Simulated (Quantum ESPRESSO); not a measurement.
**HgS under changes of volume**

One of the cells (25.047 Å³/atom); the others are scaled copies at fixed shape and fractional positions:

```
Hg S
1.0
     0.00000    2.92585    2.92585
     2.92585    0.00000    2.92585
     2.92585    2.92585    0.00000
Hg S
1 1
Direct
  0.00000 0.00000 0.00000
  0.75000 0.75000 0.75000
```

Measurements of this composition are mostly on another form, of space group No. 152.

```yaml
Program: Quantum ESPRESSO 7.5
Functional: PBE
Potentials_or_basis: SSSP 1.3 efficiency PBE
Cutoff: 816 eV
Density_cutoff: 5987 eV
k_mesh: 8 × 8 × 8
Occupations: fermi-dirac, width 0.05 eV
Spin: no spin polarisation
```

| volume (Å³/atom) | energy over the lowest point (meV/atom) | pressure (GPa) |
| --- | --- | --- |
| 23.544 | 80.94 | 9.0 |
| 24.045 | 55.56 | 7.2 |
| 24.546 | 35.64 | 5.5 |
| 25.047 | 20.62 | 4.0 |
| 25.548 | ? | ? |
| 26.049 | 3.23 | 1.5 |
| 26.550 | 0.00 | 0.5 |

Task: What does the run at 25.548 Å³/atom give?

Result: Energy over the lowest point 9.96 meV/atom; pressure 2.7 GPa.

Worked out: A Birch-Murnaghan fit of order 3 (a polynomial in V^(-2/3)) to the other rows has its minimum at 26.81 Å³/atom, just outside them, with B0 = V·E''(V) = 51 GPa and B' = 4.9. It gives 9.97 meV/atom at 25.548 Å³/atom, against the run's 9.96, and -dE/dV = 2.8 GPa, against 2.7.

Energies are extrapolated to zero smearing.

Timing: 7 timed runs behind this (PBE single point; inputs of 2 atoms) took 45 to 73 s of wall time each (median 63 s), on one thread of Intel Xeon Platinum 8375C (Ice Lake). Launch command: `OMP_NUM_THREADS=1 pw.x -in pw.in > pw.out`. The hosts were shared, so the times are rough.
